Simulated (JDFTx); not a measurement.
# BaO (Fm-3m) in JDFTx: settings compared

Aim: see how the results for BaO move with the level of theory and the settings. Levels: PBEsol, r2SCAN, BLYP. Tasks: single point.

Program: JDFTx 1.7.0 (patched build). These are calculated values, not measurements. Logs are shortened: lines on timing, memory, paths and dates and some standing lists are left out, and cuts for length are marked. The log counts tension as positive stress, the text compression.

## 1. Starting point

The structure is cubic, space group Fm-3m (No. 225). Conventional cell: a = 5.500 Å, b = 5.500 Å, c = 5.500 Å, α = 90.00°, β = 90.00°, γ = 90.00°. Ba (site symmetry m-3m) has 6 O at 2.75 Å as nearest neighbours. O (site symmetry m-3m) is surrounded by 6 Ba at 2.75 Å.

## 2. Single point, PBEsol

BaO.in reads:

```
include BaO.lattice
coords-type Lattice
include BaO.ionpos

ion-species pseudo/Ba.upf
ion-species pseudo/O.upf
elec-cutoff 42 336
elec-ex-corr gga-PBEsol
kpoint-folding 8 8 8
elec-smearing Fermi 0.0018374661
elec-n-bands 14
electronic-SCF nIterations 100 energyDiffThreshold 1e-09
electronic-minimize nIterations 30 energyDiffThreshold 1e-7
converge-empty-states yes
forces-output-coords Cartesian

dump-name run.$VAR
dump End Ecomponents EigStats BandEigs Kpoints Forces Stress ElecDensity
```

BaO.lattice reads:

```
lattice \
    0.0000000000     5.1967468427     5.1967468427 \
    5.1967468427     0.0000000000     5.1967468427 \
    5.1967468427     5.1967468427     0.0000000000
```

BaO.ionpos reads:

```
ion Ba     0.0000000000     0.0000000000     0.0000000000 1
ion O      0.5000000000     0.5000000000     0.5000000000 1
```

Potentials or basis: PseudoDojo-SR-PBEsol-0.4.1-standard.

Launch:

```
$ jdftx -c 1 -i BaO.in -o BaO.out
```

The program printed:

```text
*************** JDFTx 1.7.0 (patched build) ***************

Input parsed successfully to the following command list (including defaults):
[... the input with its defaults ...]

---------- Setting up symmetries ----------

Found 48 point-group symmetries of the bravais lattice
Found 48 space-group symmetries with basis
Applied RMS atom displacement 0 bohrs to make symmetries exact.

---------- Initializing the Grid ----------
R =
[            0      5.19675      5.19675  ]
[      5.19675            0      5.19675  ]
[      5.19675      5.19675            0  ]
unit cell volume = 280.689
G =
[  -0.604531   0.604531   0.604531  ]
[   0.604531  -0.604531   0.604531  ]
[   0.604531   0.604531  -0.604531  ]
Minimum fftbox size, Smin = [  64  64  64  ]
Chosen fftbox size, S = [  64  64  64  ]

---------- Initializing tighter grid for wavefunction operations ----------
R =
[            0      5.19675      5.19675  ]
[      5.19675            0      5.19675  ]
[      5.19675      5.19675            0  ]
unit cell volume = 280.689
G =
[  -0.604531   0.604531   0.604531  ]
[   0.604531  -0.604531   0.604531  ]
[   0.604531   0.604531  -0.604531  ]
Minimum fftbox size, Smin = [  44  44  44  ]
Chosen fftbox size, S = [  48  48  48  ]

---------- Exchange Correlation functional ----------
Initalized PBEsol GGA exchange.
Initalized PBEsol GGA correlation.

---------- Setting up pseudopotentials ----------
Width of ionic core gaussian charges (only for fluid interactions / plotting) set to 0

Reading pseudopotential file 'pseudo/Ba.upf':
  'Ba' pseudopotential, 'PBESOL' functional
  Generated using ONCVPSP code by D. R. Hamann
  10 valence electrons, 3 orbitals, 6 projectors, 1001 radial grid points, with lMax = 2
    5S    l: 0   occupation:  2.0   eigenvalue: -1.238581
    5P    l: 1   occupation:  6.0   eigenvalue: -0.688736
    6S    l: 0   occupation:  2.0   eigenvalue: -0.119319
  Core radius for overlap checks: 2.08 bohrs.

Reading pseudopotential file 'pseudo/O.upf':
  'O' pseudopotential, 'PBESOL' functional
  Generated using ONCVPSP code by D. R. Hamann
  6 valence electrons, 2 orbitals, 5 projectors, 936 radial grid points, with lMax = 2
    2S    l: 0   occupation:  2.0   eigenvalue: -0.874950
    2P    l: 1   occupation:  4.0   eigenvalue: -0.329796
  Core radius for overlap checks: 1.39 bohrs.

Initialized 2 species with 2 total atoms.

Folded 1 k-points by 8x8x8 to 512 k-points.

---------- Setting up k-points, bands, fillings ----------
Reduced to 29 k-points under symmetry.
Computing the number of bands and number of electrons
Calculating initial fillings.
nElectrons:  16.000000   nBands: 14   nStates: 29

----- Setting up reduced wavefunction bases (one per k-point) -----
average nbasis = 3649.518 , ideal nbasis = 3649.158

---------- Setting up ewald sum ----------
Optimum gaussian width for ewald sums = 2.360272 bohr.
Real space sum over 1331 unit cells with max indices [  5  5  5  ]
Reciprocal space sum over 2197 terms with max indices [  6  6  6  ]

---------- Allocating electronic variables ----------
Initializing wave functions:  linear combination of atomic orbitals
Note: number of bands (14) exceeds available atomic orbitals (9)
Ba pseudo-atom occupations:   s ( 2 2 )  p ( 6 )
O pseudo-atom occupations:   s ( 2 )  p ( 4 )
	FillingsUpdate:  mu: +0.663105522  nElectrons: 16.000000
LCAOMinimize: Iter:   0  F: -41.4363319286939955  |grad|_K:  1.291e-02  alpha:  1.000e+00
	FillingsUpdate:  mu: +0.586741781  nElectrons: 16.000000
LCAOMinimize: Iter:   1  F: -41.5904463389451209  |grad|_K:  9.179e-03  alpha:  1.720e-01  linmin: -2.885e-01  cgtest:  8.429e-01
LCAOMinimize: Encountered beta<0, resetting CG.
[... 10 lines of inner loops ...]
LCAOMinimize: Iter:   5  F: -41.6894384903806099  |grad|_K:  4.838e-06  alpha:  4.922e-01  linmin:  1.350e-05  cgtest: -4.160e-04
	FillingsUpdate:  mu: +0.439447500  nElectrons: 16.000000
LCAOMinimize: Iter:   6  F: -41.6894385260577849  |grad|_K:  2.133e-07  alpha:  5.363e-01  linmin:  6.805e-04  cgtest:  5.379e-03
LCAOMinimize: Converged (|Delta F|<1.000000e-06 for 2 iters).

-------- Electronic minimization -----------
Will mix electronic density at each iteration.
	FillingsUpdate:  mu: +0.439447500  nElectrons: 16.000000
	FillingsUpdate:  mu: +0.384378115  nElectrons: 16.000000
SCF: Cycle:  0   F: -41.641518246571152   dF: +4.792e-02   |Residual|: 3.164e-01   |deigs|: 2.158e-01
	FillingsUpdate:  mu: +0.337267331  nElectrons: 16.000000
SCF: Cycle:  1   F: -41.761798000684223   dF: -1.203e-01   |Residual|: 2.014e-01   |deigs|: 5.759e-02
	FillingsUpdate:  mu: +0.352965664  nElectrons: 16.000000
SCF: Cycle:  2   F: -41.815037797437078   dF: -5.324e-02   |Residual|: 3.022e-02   |deigs|: 2.191e-02
	FillingsUpdate:  mu: +0.357097146  nElectrons: 16.000000
SCF: Cycle:  3   F: -41.816180417614682   dF: -1.143e-03   |Residual|: 1.058e-02   |deigs|: 4.467e-03
	FillingsUpdate:  mu: +0.356481781  nElectrons: 16.000000
SCF: Cycle:  4   F: -41.816199854823545   dF: -1.944e-05   |Residual|: 7.623e-03   |deigs|: 2.521e-03
	FillingsUpdate:  mu: +0.357338803  nElectrons: 16.000000
SCF: Cycle:  5   F: -41.816289342657186   dF: -8.949e-05   |Residual|: 1.374e-03   |deigs|: 8.760e-04
	FillingsUpdate:  mu: +0.357543340  nElectrons: 16.000000
SCF: Cycle:  6   F: -41.816292643699391   dF: -3.301e-06   |Residual|: 1.738e-04   |deigs|: 1.816e-04
	FillingsUpdate:  mu: +0.357600896  nElectrons: 16.000000
SCF: Cycle:  7   F: -41.816292766443055   dF: -1.227e-07   |Residual|: 2.511e-04   |deigs|: 5.974e-05
	FillingsUpdate:  mu: +0.357574245  nElectrons: 16.000000
SCF: Cycle:  8   F: -41.816292838142495   dF: -7.170e-08   |Residual|: 8.228e-05   |deigs|: 3.865e-05
	FillingsUpdate:  mu: +0.357572232  nElectrons: 16.000000
SCF: Cycle:  9   F: -41.816292845580989   dF: -7.438e-09   |Residual|: 1.854e-05   |deigs|: 2.625e-05
	FillingsUpdate:  mu: +0.357571881  nElectrons: 16.000000
SCF: Cycle: 10   F: -41.816292846515992   dF: -9.350e-10   |Residual|: 8.481e-06   |deigs|: 2.783e-05
	FillingsUpdate:  mu: +0.357571489  nElectrons: 16.000000
SCF: Cycle: 11   F: -41.816292846671480   dF: -1.555e-10   |Residual|: 1.431e-05   |deigs|: 3.011e-04
SCF: Converged (|Delta E|<1.000000e-09 for 2 iters).

Setting wave functions to eigenvectors of Hamiltonian
Converging empty states (this may take a while): |deigs|: 3.301e-04

# Stress tensor in Cartesian coordinates [Eh/a0^3]:
[  -1.1897e-05            0            0  ]
[            0  -1.1897e-05            0  ]
[            0            0  -1.1897e-05  ]

# Ionic positions in lattice coordinates:
ion Ba   0.000000000000000   0.000000000000000   0.000000000000000 1
ion O   0.500000000000000   0.500000000000000   0.500000000000000 1

# Forces in Cartesian coordinates:
force Ba   0.000000000000000   0.000000000000000  -0.000000000000000 1
force O   0.000000000000000   0.000000000000000  -0.000000000000000 1

# Energy components:
   Eewald =      -36.2875665821959856
       EH =        7.0811400868746341
     Eloc =      -23.1408808408882827
      Enl =        0.9640578034629826
      Exc =      -10.8197733380537340
 Exc_core =        2.8679613582783432
       KE =       17.5187686658649362
-------------------------------------
     Etot =      -41.8162928466571060
       TS =        0.0000000000143739
-------------------------------------
        F =      -41.8162928466714803

IonicMinimize: Iter:   0  F: -41.816292846671480  |grad|_K:  1.143e-40
IonicMinimize: Converged (|grad|_K<1.000000e-04).

#--- Lowdin population analysis ---
# oxidation-state Ba +1.688
# oxidation-state O -1.324

Dumping 'run.eigStats' ...
	eMin: -0.626439 at state 0 ( [ +0.000000 +0.000000 +0.000000 ] spin 0 )
	HOMO: +0.323204 at state 20 ( [ +0.000000 +0.500000 +0.500000 ] spin 0 )
	mu  : +0.357567
	LUMO: +0.390500 at state 20 ( [ +0.000000 +0.500000 +0.500000 ] spin 0 )
	eMax: +0.757785 at state 25 ( [ +0.125000 +0.375000 -0.375000 ] spin 0 )
	HOMO-LUMO gap: +0.067296
	Optical gap  : +0.067296 at state 20 ( [ +0.000000 +0.500000 +0.500000 ] spin 0 )
Done!
[note: the Lowdin charges miss the electrons that lie outside the files' atomic orbitals]
[note: mu as printed may lie anywhere between the filled and the empty levels]
```

Wall time 46 s (1 thread of Intel Xeon 6975P-C (Granite Rapids), shared host); peak memory 0.15 GiB.

What came out:

- Free energy: -1137.8793 eV
- Pressure: 0.3 GPa
- Band gap on the k mesh: 1.83 eV, direct

Caveat: this release of the barium file is off; spin-orbit coupling is left out, which moves the levels of the heavy elements.

## 3. Single point, r2SCAN

BaO.in reads:

```
lattice \
    0.0000000000     2.7500000000     2.7500000000 \
    2.7500000000     0.0000000000     2.7500000000 \
    2.7500000000     2.7500000000     0.0000000000
latt-scale 1.889726124626 1.889726124626 1.889726124626
coords-type Lattice
ion Ba     0.0000000000     0.0000000000     0.0000000000 1
ion O      0.5000000000     0.5000000000     0.5000000000 1

ion-species pseudo/Ba.upf
ion-species pseudo/O.upf
elec-cutoff 40 320
elec-ex-corr mgga-x-r2scan mgga-c-r2scan
kpoint-folding 8 8 8
elec-smearing Fermi 0.0018374661
elec-n-bands 14
electronic-SCF nIterations 100 energyDiffThreshold 1e-09
electronic-minimize nIterations 30 energyDiffThreshold 1e-7
converge-empty-states yes
forces-output-coords Cartesian

dump-name run.$VAR
dump End Ecomponents EigStats BandEigs Kpoints Forces Stress ElecDensity KEdensity
```

Potentials or basis: SG15-PBE-1.2.

Launch:

```
$ jdftx -c 1 -i BaO.in -o BaO.out
```

It took 4.3 min on 1 thread of Intel Xeon 6975P-C (Granite Rapids), shared host; peak memory 0.18 GiB.

Results (log left out):

| Quantity | Value |
| --- | --- |
| Free energy | -1138.6020 eV |
| Pressure | 1.6 GPa |
| Band gap on the k mesh | 2.31 eV, direct |

Levels at points of the mesh, in eV from the valence-band top:
| k point | band 6 | band 7 | band 8 | band 9 | band 10 | band 11 |
| --- | --- | --- | --- | --- | --- | --- |
| (0.00, 0.00, 0.00) | -0.52 | -0.52 | -0.52 | 4.15 | 5.19 | 5.19 |
| (0.00, 0.00, 0.50) | -2.05 | -1.59 | -1.59 | 5.38 | 7.80 | 7.80 |
| (0.00, 0.50, 0.50) | -0.26 | -0.26 | 0.00 | 2.31 | 6.66 | 9.54 |

Caveat: the empty levels aren't tightly converged; the potentials were made for another functional, which shifts forces and pressure; spin-orbit coupling is left out, which moves the levels of the heavy elements. r2SCAN opens gaps a little over a GGA but as a rule still falls short of measured ones.

## 4. Single point, BLYP

BaO.in reads:

```
include BaO.lattice
coords-type Lattice
include BaO.ionpos

ion-species pseudo/Ba.upf
ion-species pseudo/O.upf
elec-cutoff 42 336
elec-ex-corr gga-x-b88 gga-c-lyp
kpoint-folding 8 8 8
elec-smearing Fermi 0.0018374661
elec-n-bands 14
electronic-SCF nIterations 100 energyDiffThreshold 1e-09
electronic-minimize nIterations 30 energyDiffThreshold 1e-7
converge-empty-states yes
forces-output-coords Cartesian

dump-name run.$VAR
dump End Ecomponents EigStats BandEigs Kpoints Forces Stress ElecDensity
```

BaO.lattice is that of step 2.

BaO.ionpos is that of step 2.

Potentials or basis: PseudoDojo-SR-PBE-0.5-standard.

Launch:

```
$ jdftx -c 1 -i BaO.in -o BaO.out
```

It took 2.3 min on 1 thread of Intel Xeon 6975P-C (Granite Rapids), shared host; peak memory 0.15 GiB.

It converged, with:

```yaml
Free_energy: -1135.8371 eV
Pressure: 6.2 GPa
Band_gap_on_the_k_mesh: 2.10 eV, direct
```

Levels at points of the mesh, in eV from the valence-band top:
| k point | band 6 | band 7 | band 8 | band 9 | band 10 | band 11 |
| --- | --- | --- | --- | --- | --- | --- |
| (0.00, 0.00, 0.00) | -0.51 | -0.51 | -0.51 | 3.90 | 4.78 | 4.78 |
| (0.00, 0.00, 0.50) | -2.02 | -1.56 | -1.56 | 5.07 | 7.28 | 7.28 |
| (0.00, 0.50, 0.50) | -0.26 | -0.26 | 0.00 | 2.10 | 6.18 | 8.63 |

Caveat: the empty levels aren't tightly converged; the potentials were made for another functional, which shifts forces and pressure; spin-orbit coupling is left out, which moves the levels of the heavy elements. A hybrid or GW would open this gap; BLYP tends to underestimate it.

## 5. Summary

| level | potentials or basis | cutoff (eV) | gap on the mesh (eV) | pressure (GPa) |
| --- | --- | --- | --- | --- |
| PBEsol | PseudoDojo-SR-PBEsol-0.4.1-standard | 1143 | 1.83 | 0.3 |
| r2SCAN | SG15-PBE-1.2 | 1088 | 2.31 | 1.6 |
| BLYP | PseudoDojo-SR-PBE-0.5-standard | 1143 | 2.10 | 6.2 |

Alike in all rows: task single point; no spin polarisation; cell as given; k mesh 8 × 8 × 8; smearing fermi-dirac 0.05 eV.

Caveats: spin-orbit coupling is left out, which moves the levels of the heavy elements; the empty levels aren't tightly converged (some runs); the potentials were made for another functional, which shifts forces and pressure (some runs); this release of the barium file is off (some runs).

Total energies depend on the potentials used, so only differences within one code and one set of settings carry meaning.
